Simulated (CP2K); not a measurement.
# CuPd (Skaergaardite) under changes of volume

One of the cells (13.339 Å³/atom); the others are scaled copies at fixed shape and fractional positions:

```xyz
2
Lattice="2.9880 0.0000 0.0000 0.0000 2.9880 0.0000 0.0000 0.0000 2.9880" Properties=species:S:1:pos:R:3 pbc="T T T"
Pd    1.4940    1.4940    1.4940
Cu    0.0000    0.0000    0.0000
```

```yaml
Program: CP2K 2026.2
Functional: LDA
Potentials_or_basis: GTH_POTENTIALS Pd GTH-PADE-q18, Cu GTH-PADE-q11; TZVP-MOLOPT-PBE-GTH basis
Density_cutoff: 6803 eV
k_mesh: 9 × 9 × 9
Occupations: fermi-dirac, width 0.01 eV
Spin: no spin polarisation
```

```csv
volume (Å³/atom),energy over the lowest point (meV/atom),pressure (GPa)
12.538,0.00,-0.3
12.805,4.13,-4.8
13.072,?,?
13.339,32.43,-12.0
13.605,54.87,-14.9
13.872,81.93,-17.5
14.139,112.96,-19.7
```

Task: What does the run at 13.072 Å³/atom give?

Result: Energy over the lowest point 15.31 meV/atom; pressure -8.6 GPa.

Worked out: A Birch-Murnaghan fit of order 3 (a polynomial in V^(-2/3)) to the other rows has its minimum at 12.53 Å³/atom, just outside them, with B0 = V·E''(V) = 227 GPa and B' = 5.5. It gives 15.24 meV/atom at 13.072 Å³/atom, against the run's 15.31, and -dE/dV = -8.6 GPa, against -8.6.

Energies are extrapolated to zero smearing.

Caveats: the basis of atomic orbitals isn't converged, which shifts pressures, moduli and gaps.

Time and hardware: 7 timed runs behind this (LDA single point; inputs of 2 atoms) took 94 s to 2.7 min of wall time each (median 1.9 min), on one thread of Arm Neoverse V1. Launch command: `OMP_NUM_THREADS=1 cp2k.psmp -i cupd_eos.inp -o cupd_eos.out`. The hosts were shared, so the times are rough.
